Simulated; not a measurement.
## CdHgTe2: moving Te off its site

CdHgTe2, R3m, a = 4.599 Å, c = 22.485 Å. The structure is a Materials Project entry; whether it is the stable form wasn't checked. The program: PBEsol, PAW, 420 eV, Γ-centred 12×12×12 mesh on 4 atoms, Gaussian smearing 0.15 eV; no spin polarisation.

```
CELL_PARAMETERS angstrom
2.29951 1.32762 7.49501
-2.29951 1.32762 7.49501
0.00000 -2.65524 7.49501
ATOMIC_POSITIONS crystal
Cd 0.99974 0.99974 0.99974
Hg 0.49996 0.49996 0.49996
Te 0.12489 0.12489 0.12489
Te 0.62541 0.62541 0.62541
```

Atom 4 (Te) moves by x along the unit vector (0.000, 0.000, 1.000), with its periodic images; all else is held. y is the free energy of the cell over the start, F the force along the path summed over the moved atoms.

| x (Å) | y (meV) | F (eV/Å) |
| --- | --- | --- |
| -0.200 | 145.9 | 1.62 |
| -0.100 | 32.7 | 0.69 |
| 0.000 | 0.0 | 0.00 |
| 0.050 | 7.0 | -0.27 |
| 0.150 | ? | ? |
| 0.200 | 96.3 | -0.87 |

**Question.** Fit y = c2 x² + c3 x³ + c4 x⁴ to the energies of the other rows, give the force constant, and predict energy and force of the missing row.

**Answer.** Least squares on the rows shown. y = 2939 x² − 3100 x³ + 2221 x⁴. The force constant is 2 c2 = 5.88 eV/Å² (for all images moving together, not for a lone atom). The force −dy/dx at the missing row is -0.70 eV/Å (computed -0.70). At x = 0.150 the fit asked for gives 56.8 meV. The run gave 56.9 meV, so the fit is 0.1 meV too low, a small miss on the scale of the series.

Spin–orbit coupling is left out, which can shift energies with elements as heavy as these.

Cost: 6 runs of about 2.5 core-minutes in all, on AMD EPYC 9R45 (Zen 5) (shared hosts).